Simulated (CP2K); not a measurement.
Write the native input for CP2K 2026.2 that does the following.

- Task: atomic charges
- Functional: PBE
- Potentials or basis: GTH_POTENTIALS In GTH-PBE-q13, P GTH-PBE-q5; TZVP-MOLOPT-SR-GTH, TZVP-MOLOPT-GTH basis
- Density cutoff: 6123 eV
- k mesh: 7 × 7 × 4
- Occupations: fermi-dirac, width 0.05 eV
- Spin: no spin polarisation
- SCF solver: diagonalisation with k points
- Quickstep method: GPW
- EPS_DEFAULT: 1.0E-9
- EPS_SCF: 1.0E-6
- MAX_SCF: 100
- SCF_GUESS: ATOMIC
- k points reduced by the point group: yes
- Mesh centred on Gamma: yes
- CHOLESKY: OFF
- EPS_EIGVAL: 1.0E-7
- MIXING METHOD: BROYDEN_MIXING
- MIXING ALPHA: 0.4
- NBUFFER: 8
- NGRIDS: 4
- Basis sets: In TZVP-MOLOPT-SR-GTH-q13, P TZVP-MOLOPT-GTH-q5
- Potentials: In GTH-PBE-q13 of GTH_POTENTIALS, P GTH-PBE-q5 of GTH_POTENTIALS
- ADDED_MOS: [14]
- Hirshfeld SHAPE_FUNCTION: GAUSSIAN
- VORONOI_RADII: UNITY
- REL_CUTOFF (Ry): 60 Ry
- MIXING BETA (1/bohr): 1.5 1/bohr
- CUTOFF of the grids: 450 Ry

Crystal: InP.

```
In P
1.0
     4.16811    0.00000    0.00000
    -2.08406    3.60969    0.00000
     0.00000    0.00000    6.83999
In P
2 2
Direct
  0.33333 0.66667 0.00020
  0.66667 0.33333 0.50020
  0.33333 0.66667 0.37480
  0.66667 0.33333 0.87480
```

Measurements of this composition are mostly on another form, of space group No. 216.

These files were run (other wordings do the same):

inp_charges.inp

```
&GLOBAL
  PROJECT inp_charges
  RUN_TYPE ENERGY_FORCE
  PRINT_LEVEL LOW
&END GLOBAL
&FORCE_EVAL
  METHOD QS
  STRESS_TENSOR ANALYTICAL
  &DFT
    BASIS_SET_FILE_NAME BASIS_MOLOPT_UCL
    BASIS_SET_FILE_NAME BASIS_MOLOPT
    POTENTIAL_FILE_NAME GTH_POTENTIALS
    &MGRID
      CUTOFF 450
      REL_CUTOFF 60
      NGRIDS 4
    &END MGRID
    &QS
      METHOD GPW
      EPS_DEFAULT 1.0E-9
    &END QS
    &KPOINTS
      SCHEME MONKHORST-PACK 7 7 4
      GAMMA_CENTERED T
      SYMMETRY T
      SYMMETRY_BACKEND SPGLIB
    &END KPOINTS
    &SCF
      SCF_GUESS ATOMIC
      EPS_SCF 1.0E-6
      MAX_SCF 100
      ADDED_MOS 14
      CHOLESKY OFF
      EPS_EIGVAL 1.0E-7
      &DIAGONALIZATION ON
        ALGORITHM STANDARD
      &END DIAGONALIZATION
      &MIXING ON
        METHOD BROYDEN_MIXING
        ALPHA 0.4
        BETA 1.5
        NBUFFER 8
      &END MIXING
      &SMEAR ON
        METHOD FERMI_DIRAC
        ELECTRONIC_TEMPERATURE 580.23
      &END SMEAR
    &END SCF
    &XC
      &XC_FUNCTIONAL
        &GGA_X_PBE
        &END GGA_X_PBE
        &GGA_C_PBE
        &END GGA_C_PBE
      &END XC_FUNCTIONAL
    &END XC
    &PRINT
      &KPOINTS ON
      &END KPOINTS
      &MULLIKEN ON
      &END MULLIKEN
      &MO ON
        ENERGIES T
        OCCUPATION_NUMBERS T
        &EACH
          QS_SCF 0
        &END EACH
        ADD_LAST NUMERIC
      &END MO
      &LOWDIN ON
      &END LOWDIN
      &HIRSHFELD ON
        SHAPE_FUNCTION GAUSSIAN
      &END HIRSHFELD
      &VORONOI ON
        VORONOI_RADII UNITY
      &END VORONOI
    &END PRINT
  &END DFT
  &SUBSYS
    &CELL
      ABC 4.1681106533 4.1681106532 6.8399900700
      ALPHA_BETA_GAMMA 90.0000000000 90.0000000000 119.9999999997
      PERIODIC XYZ
    &END CELL
    &COORD
      SCALED
      In  0.3333333333 0.6666666667 0.0001962500
      In  0.6666666667 0.3333333333 0.5001962500
      P   0.3333333333 0.6666666667 0.3748047500
      P   0.6666666667 0.3333333333 0.8748047500
    &END COORD
    &KIND In
      BASIS_SET TZVP-MOLOPT-SR-GTH-q13
      POTENTIAL GTH-PBE-q13
    &END KIND
    &KIND P
      BASIS_SET TZVP-MOLOPT-GTH-q5
      POTENTIAL GTH-PBE-q5
    &END KIND
    &PRINT
      &ATOMIC_COORDINATES ON
      &END ATOMIC_COORDINATES
      &CELL ON
      &END CELL
    &END PRINT
  &END SUBSYS
  &PRINT
    &FORCES ON
    &END FORCES
    &STRESS_TENSOR ON
    &END STRESS_TENSOR
  &END PRINT
&END FORCE_EVAL
```

Potentials or basis: GTH_POTENTIALS In GTH-PBE-q13, P GTH-PBE-q5; TZVP-MOLOPT-SR-GTH, TZVP-MOLOPT-GTH basis.

The run is started by

```bash
$ OMP_NUM_THREADS=1 cp2k.psmp -i inp_charges.inp -o inp_charges.out
```

Results of the run:

| Item | Value |
| --- | --- |
| Pressure | 2.2 GPa |
| Band gap on the k mesh | 0.62 eV, direct |
| Mulliken charges | In +0.31; P -0.31 e |
| Hirshfeld charges | In -1.22; P +1.22 e |
| Voronoi charges | In +0.60; P -0.60 e |

Caveat: Hirshfeld charges from Gaussian shapes aren't those from atomic densities; Mulliken charges move with the basis; spin-orbit coupling is left out, which moves the levels of the heavy elements; the basis of atomic orbitals isn't converged, which shifts pressures, moduli and gaps.

Wall time 58 s on 1 thread of Arm Neoverse V2 (shared host), peak memory 0.43 GiB.
